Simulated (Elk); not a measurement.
Wanted: the native input for an Elk 11.2.3 (patched build) run.

| Property | Result |
| --- | --- |
| Task | single point |
| Functional | PBEsol |
| Potentials or basis | APW+lo converged |
| rgkmax | 10 |
| k mesh | 12 × 12 × 12 |
| Occupations | fermi-dirac, width 0.05 eV |
| Spin | no spin polarisation |
| tasks | [0, 33, 43, 53] |
| Muffin-tin radii | Sb 2.6 bohr |
| gmaxvr | 20 |
| lmaxapw | 10 |
| lmaxo | 10 |
| nrmtscf | 1.5 |
| nxlo | 2 |
| lorbcnd | yes |
| nempty | 8 |
| epspot | 1e-06 |
| epsengy | 1e-05 |
| maxscl | 120 |
| tforce | yes |
| tshift | no |

Sb:

```xyz
1
Lattice="-1.5765 1.5765 2.7119 1.5765 -1.5765 2.7119 1.5765 1.5765 -2.7119" Properties=species:S:1:pos:R:3 pbc="T T T"
Sb    0.0000    0.0000    0.0000
```

This isn't the form of Sb at room conditions, which is rhombohedral.

These files were run (other wordings do the same):

elk.in

```
tasks
  0
  33
  43
  53

xctype
  22

rgkmax
  10.0

gmaxvr
  20.0

lmaxapw
  10

lmaxo
  10

nrmtscf
  1.5

nxlo
  2

lorbcnd
  .true.

nempty
  8

epspot
  1e-06

epsengy
  1e-05

maxscl
  120

stype
  3

swidth
  0.001837466

tforce
  .true.

plot3d
  0 0 0
  1 0 0
  0 1 0
  0 0 1
  18 18 18

tshift
  .false.

sppath
  './'

avec
  -2.97922917053 2.97922917053 5.12482090200
  2.97922917053 -2.97922917053 5.12482090200
  2.97922917053 2.97922917053 -5.12482090200

atoms
  1
  'Sb.in'
  1
  0.0000000000 0.0000000000 0.0000000000   0.000 0.000 0.000

ngridk
  12 12 12
```

Sb.in

```
 'Sb'                                       : spsymb
 'antimony'                                 : spname
  -51.0000                                  : spzn
   221954.9021                              : spmass
  0.280056E-06    2.6000    44.3358    600    : rminsp, rmt, rmaxsp, nrmt
  17                                        : nstsp
   1   0   1   2.00000  T                   : nsp, lsp, ksp, occsp, spcore
   2   0   1   2.00000  T
   2   1   1   2.00000  T
   2   1   2   4.00000  T
   3   0   1   2.00000  T
   3   1   1   2.00000  T
   3   1   2   4.00000  T
   3   2   2   4.00000  T
   3   2   3   6.00000  T
   4   0   1   2.00000  T
   4   1   1   2.00000  T
   4   1   2   4.00000  T
   4   2   2   4.00000  F
   4   2   3   6.00000  F
   5   0   1   2.00000  F
   5   1   1   1.00000  F
   5   1   2   2.00000  F
   1                                        : apword
    0.1500   0  F                           : apwe0, apwdm, apwve
   0                                        : nlx
   5                                        : nlorb
   0   2                                    : lorbl, lorbord
    0.1500   0  F                           : lorbe0, lorbdm, lorbve
    0.1500   1  F
   1   2                                    : lorbl, lorbord
    0.1500   0  F                           : lorbe0, lorbdm, lorbve
    0.1500   1  F
   2   2                                    : lorbl, lorbord
    0.1500   0  F                           : lorbe0, lorbdm, lorbve
    0.1500   1  F
   2   2                                    : lorbl, lorbord
    0.1500   0  F                           : lorbe0, lorbdm, lorbve
   -1.2137   0  T
   0   2                                    : lorbl, lorbord
    0.1500   0  F                           : lorbe0, lorbdm, lorbve
   -0.4804   0  T
```

Potentials or basis: APW+lo converged.

Run with:

```bash
$ OMP_NUM_THREADS=2 elk
```

It gave:

The band gap on the k mesh is none (metal or under the smearing width) and the density of states at the Fermi level is 0.67 states/eV per cell.

Caveat: some core charge leaks from the spheres.

Run time: 57 s on 2 threads of Arm Neoverse V2, on a shared host, peak memory 0.15 GiB.
